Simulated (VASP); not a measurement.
# FeSb2S4 (Berthierite) (Pnma) in VASP: a series of runs

One crystal, FeSb2S4 (Berthierite), is run at these levels: PBEsol+U, LDA+U; tasks: electric field gradients.

Everything below comes from runs of VASP 6.6.1. Logs are shortened: lines on timing, memory, paths and dates and some standing lists are left out, and cuts for length are marked.

## (1) The crystal as given

The structure is orthorhombic, space group Pnma (No. 62). The conventional cell has a = 11.401 Å, b = 3.758 Å, c = 14.148 Å, α = 90.00°, β = 90.00°, γ = 90.00°. Fe (site symmetry m) is surrounded by 6 S at 2.45 to 2.62 Å. Sb (site symmetry m) has 3 S at 2.49 to 2.59 Å as nearest neighbours. Sb (site symmetry m) has 3 S at 2.42 to 2.51 Å as nearest neighbours. S (site symmetry m) has 1 Sb at 2.42 Å and 2 Fe at 2.50 Å as nearest neighbours. Around S (site symmetry m) lie 1 Fe at 2.45 Å and 2 Sb at 2.51 Å. S (site symmetry m) is surrounded by 1 Fe at 2.50 Å and 2 Sb at 2.59 Å. S (site symmetry m) has 1 Sb at 2.49 Å and 2 Fe at 2.62 Å as nearest neighbours.

## (2) Electric field gradients, PBEsol+U, collinear spin, ferromagnetic start

Contents of INCAR:

```
PREC     = Accurate       # precision mode
ENCUT    = 300            # plane-wave cutoff, eV
EDIFF    = 1E-7           # SCF threshold, eV
ISMEAR   = -1             # smearing method
SIGMA    = 0.02           # smearing width, eV
LREAL    = False          # projectors in reciprocal space
LASPH    = True           # aspherical terms in the spheres
NELM     = 150            # most SCF steps
ALGO     = Normal         # electronic algorithm
ISIF     = 2              # what is computed and relaxed
LWAVE    = False          # write WAVECAR
LCHARG   = False          # write CHGCAR
ISPIN    = 2              # spin polarisation
MAGMOM   = 4 4 4 4 0 0 0 0 0 0 0 0 0 0 0 0 0 0 0 0 0 0 0 0 0 0 0 0 # initial moments
LORBIT   = 11             # projections on sites
LMAXMIX  = 4              # l up to which the mixer works
LDAU     = True           # DFT+U
LDAUTYPE = 2            
LDAUL    = 2 -1 -1        # shell
LDAUU    = 4 0 0          # U, eV
LDAUJ    = 0 0 0        
LDAUPRINT= 1            
GGA      = PS             # functional
LEFG     = True
```

Contents of KPOINTS:

```
Automatic mesh
0
Gamma
  2 6 2
```

Contents of POSCAR:

```
FeSb2S4
1.0
   11.4010000000      0.0000000000      0.0000000000
    0.0000000000      3.7580000000      0.0000000000
    0.0000000000      0.0000000000     14.1480000000
Fe Sb S
4 8 16
Direct
    0.3166100000      0.2500000000      0.6651600000
    0.6833900000      0.7500000000      0.3348400000
    0.8166100000      0.2500000000      0.8348400000
    0.1833900000      0.7500000000      0.1651600000
    0.1445700000      0.2500000000      0.9370500000
    0.8554300000      0.7500000000      0.0629500000
    0.6445700000      0.2500000000      0.5629500000
    0.3554300000      0.7500000000      0.4370500000
    0.0387600000      0.7500000000      0.6144900000
    0.9612400000      0.2500000000      0.3855100000
    0.5387600000      0.7500000000      0.8855100000
    0.4612400000      0.2500000000      0.1144900000
    0.1955000000      0.7500000000      0.7298000000
    0.8045000000      0.2500000000      0.2702000000
    0.6955000000      0.7500000000      0.7702000000
    0.3045000000      0.2500000000      0.2298000000
    0.4220000000      0.2500000000      0.8158000000
    0.5780000000      0.7500000000      0.1842000000
    0.9220000000      0.2500000000      0.6842000000
    0.0780000000      0.7500000000      0.3158000000
    0.2236000000      0.2500000000      0.5055000000
    0.7764000000      0.7500000000      0.4945000000
    0.7236000000      0.2500000000      0.9945000000
    0.2764000000      0.7500000000      0.0055000000
    0.4506000000      0.7500000000      0.5954000000
    0.5494000000      0.2500000000      0.4046000000
    0.9506000000      0.7500000000      0.9046000000
    0.0494000000      0.2500000000      0.0954000000
```

Potentials or basis: VASP PAW PBE potentials, release 64 (Fe, Sb, S).

The run is started by

```sh
cat potpaw_PBE.64/Fe/POTCAR potpaw_PBE.64/Sb/POTCAR potpaw_PBE.64/S/POTCAR > POTCAR
mpirun -np 1 vasp_std > vasp.out
```

OUTCAR:

```text
PREC = Accurate
   ENCUT = 300
   EDIFF = 1E-7
   ISMEAR = -1
   LREAL = False
   LASPH = True
   NELM = 150
   ISIF = 2
   ISPIN = 2
   LORBIT = 11
   GGA = PS

 ion  position               nearest neighbor table
   1  0.317  0.250  0.665-  17 2.45  21 2.50  13 2.50  13 2.50  25 2.62  25 2.62
   2  0.683  0.750  0.335-  18 2.45  22 2.50  14 2.50  14 2.50  26 2.62  26 2.62
   3  0.817  0.250  0.835-  19 2.45  23 2.50  15 2.50  15 2.50  27 2.62  27 2.62
   4  0.183  0.750  0.165-  20 2.45  24 2.50  16 2.50  16 2.50  28 2.62  28 2.62
   5  0.145  0.250  0.937-  28 2.49  24 2.59  24 2.59  27 2.94  27 2.94
   6  0.855  0.750  0.063-  27 2.49  23 2.59  23 2.59  28 2.94  28 2.94
   7  0.645  0.250  0.563-  26 2.49  22 2.59  22 2.59  25 2.94  25 2.94
   8  0.355  0.750  0.437-  25 2.49  21 2.59  21 2.59  26 2.94  26 2.94
   9  0.039  0.750  0.614-  13 2.42  19 2.51  19 2.51  21 3.22  21 3.22
  10  0.961  0.250  0.386-  14 2.42  20 2.51  20 2.51  22 3.22  22 3.22
  11  0.539  0.750  0.886-  15 2.42  17 2.51  17 2.51  23 3.22  23 3.22
  12  0.461  0.250  0.114-  16 2.42  18 2.51  18 2.51  24 3.22  24 3.22
  13  0.196  0.750  0.730-   9 2.42   1 2.50   1 2.50
  14  0.804  0.250  0.270-  10 2.42   2 2.50   2 2.50
  15  0.696  0.750  0.770-  11 2.42   3 2.50   3 2.50
  16  0.304  0.250  0.230-  12 2.42   4 2.50   4 2.50
  17  0.422  0.250  0.816-   1 2.45  11 2.51  11 2.51
  18  0.578  0.750  0.184-   2 2.45  12 2.51  12 2.51
  19  0.922  0.250  0.684-   3 2.45   9 2.51   9 2.51
  20  0.078  0.750  0.316-   4 2.45  10 2.51  10 2.51
  21  0.224  0.250  0.505-   1 2.50   8 2.59   8 2.59   9 3.22   9 3.22
  22  0.776  0.750  0.495-   2 2.50   7 2.59   7 2.59  10 3.22  10 3.22
  23  0.724  0.250  0.995-   3 2.50   6 2.59   6 2.59  11 3.22  11 3.22
  24  0.276  0.750  0.005-   4 2.50   5 2.59   5 2.59  12 3.22  12 3.22
  25  0.451  0.750  0.595-   8 2.49   1 2.62   1 2.62   7 2.94   7 2.94
  26  0.549  0.250  0.405-   7 2.49   2 2.62   2 2.62   8 2.94   8 2.94
  27  0.951  0.750  0.905-   6 2.49   3 2.62   3 2.62   5 2.94   5 2.94
  28  0.049  0.250  0.095-   5 2.49   4 2.62   4 2.62   6 2.94   6 2.94

  LATTYP: Found a simple orthorhombic cell.
 ALAT       =     3.7580000000
 B/A-ratio  =     3.0337945716
 C/A-ratio  =     3.7647684939

  Lattice vectors:

 A1 = (   0.0000000000,  -3.7580000000,   0.0000000000)
 A2 = (  11.4010000000,   0.0000000000,   0.0000000000)
 A3 = (   0.0000000000,   0.0000000000,  14.1480000000)

Analysis of symmetry for initial positions (statically):
=====================================================================
 Subroutine PRICEL returns:
 Original cell was already a primitive cell.

 Routine SETGRP: Setting up the symmetry group for a
 simple orthorhombic supercell.

 Subroutine GETGRP returns: Found  8 space group operations
[... 3564 lines left out ...]
      7.79133      2.81850      4.73732        -0.081990     -0.000000      0.067716
      9.31017      0.93950     11.81132         0.081990     -0.000000      0.067716
      2.09083      2.81850      2.33668        -0.081990      0.000000     -0.067716
      1.64824      0.93950     13.25738        -0.063134      0.000000     -0.214599
      9.75276      2.81850      0.89062         0.063134     -0.000000      0.214599
[... 20 lines left out ...]
     10.83779      2.81850     12.79828         0.072991      0.000000     -0.203797
      0.56321      0.93950      1.34972        -0.072991     -0.000000      0.203797
 -----------------------------------------------------------------------------------
    total drift:                                0.000000      0.000000      0.000000

  FREE ENERGIE OF THE ION-ELECTRON SYSTEM (eV)
  ---------------------------------------------------
  free  energy   TOTEN  =      -141.8460423681 eV

  energy  without entropy=     -141.8460423681  energy(sigma->0) =     -141.84604237

 Electric field gradients (V/A^2)
---------------------------------------------------------------------
 ion       V_xx      V_yy      V_zz      V_xy      V_xz      V_yz
---------------------------------------------------------------------
   1     136.661  -103.612   -33.049     0.000  -137.389     0.000
   2     136.661  -103.612   -33.049    -0.000  -137.389     0.000
   3     136.661  -103.612   -33.049    -0.000   137.389     0.000
   4     136.661  -103.612   -33.049     0.000   137.389    -0.000
   5     105.172    66.939  -172.111    -0.000     5.202    -0.000
   6     105.172    66.939  -172.111     0.000     5.202     0.000
[... 20 lines left out ...]
  27      -0.646   -42.377    43.023    -0.000   -40.595     0.000
  28      -0.646   -42.377    43.023     0.000   -40.595     0.000
---------------------------------------------------------------------

 Electric field gradients after diagonalization (V/A^2)
 (convention: |V_zz| > |V_xx| > |V_yy|)
----------------------------------------------------------------------
 ion       V_xx      V_yy      V_zz     asymmetry (V_yy - V_xx)/ V_zz
----------------------------------------------------------------------
   1    -109.675  -103.612   213.288       0.028
   2    -109.675  -103.612   213.288       0.028
   3    -109.675  -103.612   213.288       0.028
   4    -109.675  -103.612   213.288       0.028
   5     105.269    66.939  -172.208       0.223
   6     105.269    66.939  -172.208       0.223
[... 20 lines left out ...]
  27     -42.377   -24.906    67.283       0.260
  28     -42.377   -24.906    67.283       0.260
----------------------------------------------------------------------

           NMR quadrupolar parameters

 Cq : quadrupolar parameter    Cq=e*Q*V_zz/h
 eta: asymmetry parameters     (V_yy - V_xx)/ V_zz
 Q  : nuclear electric quadrupole moment in mb (millibarn)
----------------------------------------------------------------------
 ion       Cq(MHz)       eta       Q (mb)
----------------------------------------------------------------------
   1       0.516       0.028       1.000
   2       0.516       0.028       1.000
   3       0.516       0.028       1.000
   4       0.516       0.028       1.000
   5      -0.416       0.223       1.000
   6      -0.416       0.223       1.000
[... 20 lines left out ...]
  27       0.163       0.260       1.000
  28       0.163       0.260       1.000
----------------------------------------------------------------------

 total charge

# of ion       s       p       d       tot
------------------------------------------
    1        0.321   0.351   6.037   6.710
    2        0.321   0.351   6.037   6.710
    3        0.321   0.351   6.037   6.710
    4        0.321   0.351   6.037   6.710
    5        1.297   0.912   0.071   2.280
    6        1.297   0.912   0.071   2.280
[... 20 lines left out ...]
   27        1.346   2.337   0.000   3.684
   28        1.346   2.337   0.000   3.684
--------------------------------------------------
tot         33.041  46.500  24.721 104.261

 magnetization (x)

# of ion       s       p       d       tot
------------------------------------------
    1        0.028   0.026   3.543   3.598
    2        0.028   0.026   3.543   3.598
    3        0.028   0.026   3.543   3.598
    4        0.028   0.026   3.543   3.598
    5        0.003   0.013   0.001   0.017
    6        0.003   0.013   0.001   0.017
[... 20 lines left out ...]
   27        0.009   0.035   0.000   0.045
   28        0.009   0.035   0.000   0.045
--------------------------------------------------
tot          0.246   0.687  14.183  15.117
```

stdout:

```text
POSCAR found type information on POSCAR FeSbS
 POSCAR found :  3 types and      28 ions
 scaLAPACK will be used
 -----------------------------------------------------------------------------
|                                                                             |
|                                                                             |
|     You have a (more or less) 'large supercell' and for larger cells it     |
|     might be more efficient to use real-space projection operators.         |
|     Therefore, try LREAL= Auto in the INCAR file.                           |
|     Mind: For very accurate calculation, you might also keep the            |
[... 13 lines left out ...]
 POSCAR, INCAR and KPOINTS ok, starting setup
 FFT: planning ... GRIDC
 FFT: planning ... GRID_SOFT
 FFT: planning ... GRID
 WAVECAR not read
 entering main loop
ion   1

ion   2

ion   3
[... 47 lines left out ...]
ion  27

ion  28
```

It took 45 min on 1 thread of Intel Xeon Platinum 8488C (Sapphire Rapids), shared host; peak memory 0.85 GiB.

What came out:

```yaml
Free_energy: -141.8460 eV
Largest_force: 0.361 eV/Å
Band_gap_on_the_k_mesh: 0.85 eV, indirect (least direct gap 0.99 eV)
Net_moment: 16.00 μB per cell
Site_moments: Fe +3.60; Sb +0.02, +0.01; S +0.05, +0.02, +0.03, +0.04 μB
Valence_electrons_inside_the_program's_atomic_spheres: Fe 6.71; Sb 2.28, 2.33; S 3.69, 3.68
```

Forces on the atoms (eV/Å):
```
Fe   0.082  0.000 -0.068
Fe  -0.082  0.000  0.068
Fe   0.082  0.000  0.068
Fe  -0.082  0.000 -0.068
Sb  -0.063  0.000 -0.215
Sb   0.063  0.000  0.215
Sb  -0.063  0.000  0.215
Sb   0.063  0.000 -0.215
Sb   0.047  0.000 -0.358
Sb  -0.047  0.000  0.358
Sb   0.047  0.000  0.358
Sb  -0.047  0.000 -0.358
S    0.205  0.000  0.188
S   -0.205  0.000 -0.188
S    0.205  0.000 -0.188
S   -0.205  0.000  0.188
S   -0.201  0.000 -0.147
S    0.201  0.000  0.147
S   -0.201  0.000  0.147
S    0.201  0.000 -0.147
S   -0.125  0.000  0.122
S    0.125  0.000 -0.122
S   -0.125  0.000 -0.122
S    0.125  0.000  0.122
S    0.073  0.000  0.204
S   -0.073  0.000 -0.204
S    0.073  0.000 -0.204
S   -0.073  0.000  0.204
```

Levels at points of the mesh, in eV from the valence-band top:
Spin up:
```csv
k point,band 90,band 91,band 92,band 93,band 94,band 95
"(0.00, 0.00, 0.00)",-0.18,-0.18,-0.03,1.06,1.11,1.16
"(0.50, 0.00, 0.00)",-0.43,-0.21,-0.21,1.08,1.08,1.70
"(0.00, 0.50, 0.00)",-0.74,-0.57,-0.57,1.23,1.23,1.73
"(0.50, 0.50, 0.00)",-0.81,-0.81,-0.81,1.57,1.57,1.57
"(0.00, 0.00, 0.50)",-0.40,-0.04,-0.04,1.12,1.12,1.28
"(0.50, 0.00, 0.50)",-0.45,-0.09,-0.09,1.11,1.11,1.55
"(0.00, 0.50, 0.50)",-0.73,-0.70,-0.70,1.30,1.30,1.60
"(0.50, 0.50, 0.50)",-0.73,-0.73,-0.73,1.41,1.41,1.41
```
Spin down:
```tsv
k point	band 72	band 73	band 74	band 75	band 76	band 77	band 78	band 79	band 80	band 81
(0.00, 0.00, 0.00)	-0.87	-0.79	-0.78	-0.62	-0.40	0.95	0.99	1.16	1.29	1.46
(0.50, 0.00, 0.00)	-0.99	-0.97	-0.97	-0.43	-0.43	0.89	0.89	1.43	1.43	1.56
(0.00, 0.50, 0.00)	-1.27	-0.88	-0.88	-0.64	-0.64	0.85	0.85	1.51	1.51	1.85
(0.50, 0.50, 0.00)	-1.56	-0.87	-0.87	-0.87	-0.87	1.12	1.12	1.12	1.12	1.94
(0.00, 0.00, 0.50)	-0.93	-0.73	-0.73	-0.58	-0.58	1.03	1.03	1.22	1.22	1.51
(0.50, 0.00, 0.50)	-0.98	-0.81	-0.81	-0.60	-0.60	0.96	0.96	1.36	1.36	1.48
(0.00, 0.50, 0.50)	-1.27	-0.87	-0.87	-0.71	-0.71	0.91	0.91	1.29	1.29	1.82
(0.50, 0.50, 0.50)	-1.43	-0.88	-0.88	-0.88	-0.88	1.14	1.14	1.14	1.14	1.93
```

Electric field gradients, principal values (V/Å²):
```csv
atom,Vxx,Vyy,Vzz
1 Fe,-103.612,-109.675,213.288
2 Fe,-103.612,-109.675,213.288
3 Fe,-103.612,-109.675,213.288
4 Fe,-103.612,-109.675,213.288
5 Sb,66.939,105.269,-172.208
6 Sb,66.939,105.269,-172.208
7 Sb,66.939,105.269,-172.208
8 Sb,66.939,105.269,-172.208
9 Sb,94.001,130.199,-224.199
10 Sb,94.001,130.199,-224.199
11 Sb,94.001,130.199,-224.199
12 Sb,94.001,130.199,-224.199
13 S,-39.640,-69.418,109.058
14 S,-39.640,-69.418,109.058
15 S,-39.640,-69.418,109.058
16 S,-39.640,-69.418,109.058
17 S,50.654,100.282,-150.936
18 S,50.654,100.282,-150.936
19 S,50.654,100.282,-150.936
20 S,50.654,100.282,-150.936
21 S,45.264,52.033,-97.298
22 S,45.264,52.033,-97.298
23 S,45.264,52.033,-97.298
24 S,45.264,52.033,-97.298
25 S,-24.906,-42.377,67.283
26 S,-24.906,-42.377,67.283
27 S,-24.906,-42.377,67.283
28 S,-24.906,-42.377,67.283
```

Eigenvalues of the final occupation matrices:
```
    site  spin  trace               eigenvalues
site 1 d     1   4.80  0.94 0.95 0.95 0.98 0.98
site 1 d     2   1.25  0.02 0.03 0.14 0.16 0.90
site 2 d     1   4.80  0.94 0.95 0.95 0.98 0.98
site 2 d     2   1.25  0.02 0.03 0.14 0.16 0.90
site 3 d     1   4.80  0.94 0.95 0.95 0.98 0.98
site 3 d     2   1.25  0.02 0.03 0.14 0.16 0.90
site 4 d     1   4.80  0.94 0.95 0.95 0.98 0.98
site 4 d     2   1.25  0.02 0.03 0.14 0.16 0.90
```

Caveat: the PAW data sets were made with another functional, which shifts forces and pressure a little; spin-orbit coupling is left out, which moves the levels of the heavy elements; only a ferromagnetic start was run, and an antiferromagnetic order may lie lower in energy. A k mesh can miss the band edges.

(Continued in part 2 of 2.)
